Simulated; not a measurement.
Input and command of a plane-wave DFT calculation:

```yaml
crystal:
  lattice:
    - [-2.0422644308, 2.0422644308, 4.252959294]
    - [2.0422644308, -2.0422644308, 4.252959294]
    - [2.0422644308, 2.0422644308, -4.252959294]
  atoms:
    - { symbol: Li, position: [0.5183619709, 0.5, 0.0183619709] }
    - { symbol: Li, position: [0.2491951462, 0.75, 0.4991951462] }
    - { symbol: Li, position: [0.7491951462, 0.25, 0.4991951462] }
    - { symbol: Ta, position: [-0.0002990858, 0.0, -0.0002990858] }
    - { symbol: O, position: [-0.0038210458, 0.5, 0.4961789542] }
    - { symbol: O, position: [0.7728341495, 0.7742593277, -0.0014251782] }
    - { symbol: O, position: [0.502787299, 0.0, 0.502787299] }
    - { symbol: O, position: [0.2243154941, 0.2257406723, -0.0014251782] }
basis:
  ecutwfc: 420
kpoints:
  mp_grid: { grid: [10, 10, 10] }
hamiltonian:
  xc: pbesol
scf:
  occupations: { method: gaussian, width: 0.05 }
output:
  forces: true
  stress: true
  eigenvalues: true
```

```bash
dft run input.yaml --threads 2 --pin off --max-ram 5120MiB --backend cpu --events-out ev --progress --plain --runs-dir out
```

Processor: AMD EPYC 9R45 96-Core Processor (Zen 5), 2 threads, on a host shared with other jobs.

**Question.** How long does it run, and how much memory does it take?

**Answer.** About 6.5 s on 2 threads of AMD EPYC 9R45 96-Core Processor (Zen 5) (shared host), peak memory 0.61 GiB. It solves 31 bands at 171 k points (the mesh reduced by symmetry) with about 1363 plane waves, in 6 SCF iterations.
